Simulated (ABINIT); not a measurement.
# Ni3Pt (Pm-3m) in ABINIT: single point with PBE

Aim: the single point of Ni3Pt with PBE.

All numbers are computed with ABINIT 10.8.3 (patched build); they aren't measurements. Logs are shortened: lines on timing, memory, paths and dates and some standing lists are left out, and cuts for length are marked. The log counts tension as positive stress, the text compression.

## (1) The crystal as given

Symmetry: Pm-3m, No. 221, cubic system. The conventional cell has a = 3.625 Å, b = 3.625 Å, c = 3.625 Å, α = 90.00°, β = 90.00°, γ = 90.00°. Around Pt (site symmetry m-3m) lie 12 Ni at 2.56 Å. Around Ni (site symmetry 4/mmm) lie 4 Pt at 2.56 Å and 8 Ni at 2.56 Å.

The cell comes from a database or a generator and needn't be the stable form of this composition.

## (2) Single point, PBE, collinear spin, ferromagnetic start

Input file run.abi:

```
pp_dirpath "./"
pseudos "Pt.GGA_PBE-JTH.xml, Ni.GGA_PBE-JTH.xml"

acell 3*1.0 Angstrom
rprim
     3.6245667900     0.0000000000     0.0000000000
     0.0000000000     3.6245667900     0.0000000000
     0.0000000000     0.0000000000     3.6245667900
ntypat 2
znucl 78 28
natom 4
typat 1 2 2 2
xred
     0.0000000000     0.0000000000     0.0000000000
     0.5000000000     0.5000000000     0.0000000000
     0.0000000000     0.5000000000     0.5000000000
     0.5000000000     0.0000000000     0.5000000000

ecut 1115.666836 eV
pawecutdg 63.0
pawxcdev 0

kptopt 1
ngkpt 7 7 7
nshiftk 1
shiftk 0.0 0.0 0.0

ixc 11

nband 40
occopt 3
tsmear 0.05 eV

nsppol 2
spinat
     0.0000000000     0.0000000000     0.0000000000
     0.0000000000     0.0000000000     2.5000000000
     0.0000000000     0.0000000000     2.5000000000
     0.0000000000     0.0000000000     2.5000000000

nstep 100
tolvrs 1.0e-9

iomode 3
prtwf 0
prteig 0
prtebands 0
prtden 1
prtvha 1
prtvclmb 1
prtpot 1
```

Potentials or basis: JTH PAW PBE v2.0.

On the command line:

```
$ abinit run.abi > log 2>&1
```

run.abo:

```text
.Version 10.8.3 of ABINIT
 Symmetries : space group Pm -3 m (#221); Bravais cP (primitive cubic)
================================================================================
 Values of the parameters that define the memory need of the present run
     intxc =       0    ionmov =       0      iscf =      17    lmnmax =      18
     lnmax =       6     mgfft =      40  mpssoang =       3    mqgrid =    3001
     natom =       4  nloc_mem =       2    nspden =       2   nspinor =       1
    nsppol =       2      nsym =      48    n1xccc =       1    ntypat =       2
    occopt =       3   xclevel =       2
       mpw =        4044          nfft =       64000          nkpt =          20
 PAW method is used; the additional fine FFT grid is defined by:
   mgfftf=        50    nfftf =    125000
================================================================================
================================================================================

--------------------------------------------------------------------------------
------------- Echo of variables that govern the present computation ------------
--------------------------------------------------------------------------------
 -outvars: echo values of preprocessed input variables --------
            acell      1.8897261259E+00  1.8897261259E+00  1.8897261259E+00 Bohr
              amu      1.95080000E+02  5.86900000E+01
             ecut      4.10000000E+01 Hartree
              ixc          11
         kptrlatt        7    0    0      0    7    0      0    0    7
          kptrlen      4.79460699E+01
            natom           4
            nband          40
            ngfft          40      40      40
          ngfftdg          50      50      50
             nkpt          20
           nspden           2
           nsppol           2
            nstep         100
             nsym          48
           ntypat           2
           occopt           3
        pawecutdg      6.30000000E+01 Hartree
         pawxcdev           0
        prtebands           0
           prteig           0
           prtpot           1
         prtvclmb           1
           prtvha           1
            prtwf           0
            rprim      3.6245667900E+00  0.0000000000E+00  0.0000000000E+00
                       0.0000000000E+00  3.6245667900E+00  0.0000000000E+00
                       0.0000000000E+00  0.0000000000E+00  3.6245667900E+00
          spgroup         221
           spinat      0.0000000000E+00  0.0000000000E+00  0.0000000000E+00
                       0.0000000000E+00  0.0000000000E+00  2.5000000000E+00
                       0.0000000000E+00  0.0000000000E+00  2.5000000000E+00
                       0.0000000000E+00  0.0000000000E+00  2.5000000000E+00
           tolvrs      1.00000000E-09
           tsmear      1.83746611E-03 Hartree
            typat      1  2  2  2
           useylm           1
           xangst      0.0000000000E+00  0.0000000000E+00  0.0000000000E+00
                       1.8122833950E+00  1.8122833950E+00  0.0000000000E+00
                       0.0000000000E+00  1.8122833950E+00  1.8122833950E+00
                       1.8122833950E+00  0.0000000000E+00  1.8122833950E+00
            xcart      0.0000000000E+00  0.0000000000E+00  0.0000000000E+00
                       3.4247192791E+00  3.4247192791E+00  0.0000000000E+00
                       0.0000000000E+00  3.4247192791E+00  3.4247192791E+00
                       3.4247192791E+00  0.0000000000E+00  3.4247192791E+00
             xred      0.0000000000E+00  0.0000000000E+00  0.0000000000E+00
                       5.0000000000E-01  5.0000000000E-01  0.0000000000E+00
                       0.0000000000E+00  5.0000000000E-01  5.0000000000E-01
                       5.0000000000E-01  0.0000000000E+00  5.0000000000E-01
            znucl       78.00000   28.00000

================================================================================

 chkinp: Checking input parameters for consistency.

================================================================================
== DATASET  1 ==================================================================

--- !DatasetInfo
iteration_state: {dtset: 1, }
dimensions: {natom: 4, nkpt: 20, mband: 40, nsppol: 2, nspinor: 1, nspden: 2, mpw: 4044, }
cutoff_energies: {ecut:  41.0, pawecutdg:  63.0, }
electrons: {nelect:   6.40000000E+01, charge:   0.00000000E+00, occopt:   3.00000000E+00, tsmear:   1.83746611E-03, }
meta: {optdriver: 0, ionmov: 0, optcell: 0, iscf: 17, paral_kgb: 0, }
...

 Exchange-correlation functional for the present dataset will be:
[... 137 lines left out ...]
    1       0.000000000000      0.000000000000      0.000000000000
    2       0.000000000000      0.000000000000      0.000000000000
    3       0.000000000000      0.000000000000      0.000000000000
    4       0.000000000000      0.000000000000      0.000000000000

 cartesian coordinates (angstrom) at end:
    1      0.00000000000000     0.00000000000000     0.00000000000000
    2      1.81228339500000     1.81228339500000     0.00000000000000
    3      0.00000000000000     1.81228339500000     1.81228339500000
    4      1.81228339500000     0.00000000000000     1.81228339500000

 cartesian forces (hartree/bohr) at end:
    1     -0.00000000000000    -0.00000000000000    -0.00000000000000
    2     -0.00000000000000    -0.00000000000000    -0.00000000000000
    3     -0.00000000000000    -0.00000000000000    -0.00000000000000
    4     -0.00000000000000    -0.00000000000000    -0.00000000000000
 frms,max,avg= 0.0000000E+00 0.0000000E+00   0.000E+00  0.000E+00  0.000E+00 h/b

 cartesian forces (eV/Angstrom) at end:
    1     -0.00000000000000    -0.00000000000000    -0.00000000000000
    2     -0.00000000000000    -0.00000000000000    -0.00000000000000
    3     -0.00000000000000    -0.00000000000000    -0.00000000000000
    4     -0.00000000000000    -0.00000000000000    -0.00000000000000
 frms,max,avg= 0.0000000E+00 0.0000000E+00   0.000E+00  0.000E+00  0.000E+00 e/A
 length scales=  1.889726125908  1.889726125908  1.889726125908 bohr
              =  1.000000000000  1.000000000000  1.000000000000 angstroms
 Fermi (or HOMO) energy (hartree) =   0.40004   Average Vxc (hartree)=  -0.47760
 Magnetization (Bohr magneton)=  2.10230363E+00
 Total spin up =  3.30511518E+01   Total spin down =  3.09488482E+01
 Eigenvalues (hartree) for nkpt=  20  k points, SPIN UP:
 kpt#   1, nband= 40, wtk=  0.00292, kpt=  0.0000  0.0000  0.0000 (reduced coord)
  -3.40702   -3.40621   -3.40621   -1.95275   -1.95275   -1.95275   -1.95107   -1.95107
  -1.95107   -1.94832   -1.94832   -1.94832    0.04899    0.17765    0.17765    0.21248
   0.21248    0.21248    0.23676    0.30666    0.30666    0.30666    0.35229    0.35229
   0.37579    0.37951    0.37951    0.37951    0.38954    0.38954    0.40298    0.40298
   0.40298    0.48089    0.48089    0.48089    0.70203    0.77712    0.77712    0.86514
      occupation numbers for kpt#   1
   1.00000    1.00000    1.00000    1.00000    1.00000    1.00000    1.00000    1.00000
   1.00000    1.00000    1.00000    1.00000    1.00000    1.00000    1.00000    1.00000
   1.00000    1.00000    1.00000    1.00000    1.00000    1.00000    1.00000    1.00000
   1.00000    0.99999    0.99999    0.99999    0.99672    0.99672    0.16831    0.16831
   0.16831    0.00000    0.00000    0.00000    0.00000    0.00000    0.00000    0.00000
 prteigrs : prtvol=0 or 1, do not print more k-points.

 Eigenvalues (hartree) for nkpt=  20  k points, SPIN DOWN:
 kpt#   1, nband= 40, wtk=  0.00292, kpt=  0.0000  0.0000  0.0000 (reduced coord)
  -3.37754   -3.37670   -3.37670   -1.92404   -1.92404   -1.92404   -1.92222   -1.92222
  -1.92222   -1.91957   -1.91957   -1.91957    0.04821    0.18378    0.18378    0.22613
   0.22613    0.22613    0.25039    0.33006    0.33006    0.33006    0.37233    0.37233
   0.39614    0.40829    0.40829    0.40829    0.40879    0.40879    0.42780    0.42780
   0.42780    0.47961    0.47961    0.47961    0.71126    0.78357    0.78357    0.86553
      occupation numbers for kpt#   1
   1.00000    1.00000    1.00000    1.00000    1.00000    1.00000    1.00000    1.00000
   1.00000    1.00000    1.00000    1.00000    1.00000    1.00000    1.00000    1.00000
   1.00000    1.00000    1.00000    1.00000    1.00000    1.00000    1.00000    1.00000
   0.89324    0.01114    0.01114    0.01114    0.00848    0.00848    0.00000    0.00000
   0.00000    0.00000    0.00000    0.00000    0.00000    0.00000    0.00000    0.00000
 prteigrs : prtvol=0 or 1, do not print more k-points.

--- !EnergyTerms
iteration_state     : {dtset: 1, }
comment             : Components of total free energy in Hartree
kinetic             :  9.46998151586328E+01
hartree             :  1.37153779677844E+02
xc                  : -2.28851266380284E+01
Ewald energy        : -3.50622023148950E+02
psp_core            :  1.94922573771021E+01
local_psp           : -4.02806061592401E+02
PAW spherical_terms : -1.46666457782658E+01
internal            : -5.39634004944066E+02
'-kT*entropy'       : -2.05675398948147E-03
total_energy        : -5.39636061698056E+02
total_energy_eV     : -1.46842453071258E+04
...

--- !EnergyTermsDC
iteration_state     : {dtset: 1, }
comment             : '"Double-counting" decomposition of free energy'
band_energy         : -4.31351211456223E+01
Ewald energy        : -3.50622023148950E+02
psp_core            :  1.94922573771021E+01
xc_dc               : -1.30671819113020E+02
PAW spherical_terms : -3.46972820946219E+01
internal            : -5.39633988125112E+02
'-kT*entropy'       : -2.05675398948147E-03
total_energy_dc     : -5.39636044879101E+02
total_energy_dc_eV  : -1.46842448494588E+04
...

--- !EnergyTermsWithPAWCore
iteration_state     : {dtset: 1, }
comment             : 'Components of total free energy, including PAW core contributions'
Total energy        : -2.29761364373797E+04
Total energy DC     : -2.29761364205608E+04
Total energy (eV)   : -6.25212523037898E+05
Total energy DC (eV): -6.25212522580231E+05
...

 Cartesian components of stress tensor (hartree/bohr^3)
  sigma(1 1)= -2.05229710E-04  sigma(3 2)=  0.00000000E+00
  sigma(2 2)= -2.05229710E-04  sigma(3 1)=  0.00000000E+00
  sigma(3 3)= -2.05229710E-04  sigma(2 1)=  0.00000000E+00

-Cartesian components of stress tensor (GPa)         [Pressure=  6.0381E+00 GPa]
- sigma(1 1)= -6.03806653E+00  sigma(3 2)=  0.00000000E+00
- sigma(2 2)= -6.03806653E+00  sigma(3 1)=  0.00000000E+00
- sigma(3 3)= -6.03806653E+00  sigma(2 1)=  0.00000000E+00

== END DATASET(S) ==============================================================
================================================================================

 -outvars: echo values of variables after computation  --------
            acell      1.8897261259E+00  1.8897261259E+00  1.8897261259E+00 Bohr
           etotal     -5.3963604488E+02
            fcart     -0.0000000000E+00 -0.0000000000E+00 -0.0000000000E+00
                      -0.0000000000E+00 -0.0000000000E+00 -0.0000000000E+00
                      -0.0000000000E+00 -0.0000000000E+00 -0.0000000000E+00
                      -0.0000000000E+00 -0.0000000000E+00 -0.0000000000E+00
            rprim      3.6245667900E+00  0.0000000000E+00  0.0000000000E+00
                       0.0000000000E+00  3.6245667900E+00  0.0000000000E+00
                       0.0000000000E+00  0.0000000000E+00  3.6245667900E+00
           strten     -2.0522971001E-04 -2.0522971001E-04 -2.0522971001E-04
                       0.0000000000E+00  0.0000000000E+00  0.0000000000E+00
           xangst      0.0000000000E+00  0.0000000000E+00  0.0000000000E+00
                       1.8122833950E+00  1.8122833950E+00  0.0000000000E+00
                       0.0000000000E+00  1.8122833950E+00  1.8122833950E+00
                       1.8122833950E+00  0.0000000000E+00  1.8122833950E+00
             xred      0.0000000000E+00  0.0000000000E+00  0.0000000000E+00
                       5.0000000000E-01  5.0000000000E-01  0.0000000000E+00
                       0.0000000000E+00  5.0000000000E-01  5.0000000000E-01
                       5.0000000000E-01  0.0000000000E+00  5.0000000000E-01
 Calculation completed.
```

It took 7.8 min on 1 thread of Arm Neoverse V1, shared host; peak memory 0.32 GiB.

What came out:

- Free energy: -14684.2448 eV
- Pressure: 6.0 GPa
- Band gap on the k mesh: none (metal or under the smearing width)
- Net moment: 2.10 μB per cell
- Site moments: Pt +0.29; Ni +0.65 μB
- Valence electrons inside the program's atomic spheres: Pt 8.75; Ni 15.84

## (3) For comparison

An earlier run on the cell as given: functional PBE; potentials or basis JTH PAW PBE v2.0; cutoff 1116 eV; k mesh 7 × 7 × 7; occupations fermi-dirac, width 0.05 eV; collinear spin, ferromagnetic start; starting moments [0.0, 1.0, 1.0, 1.0] μB.

* Pressure: 6.0 GPa
* Band gap on the k mesh: none (metal or under the smearing width)
* Net moment: 2.10 μB per cell
* Site moments: Pt +0.29; Ni +0.65 μB
* Valence electrons inside the program's atomic spheres: Pt 8.75; Ni 15.84
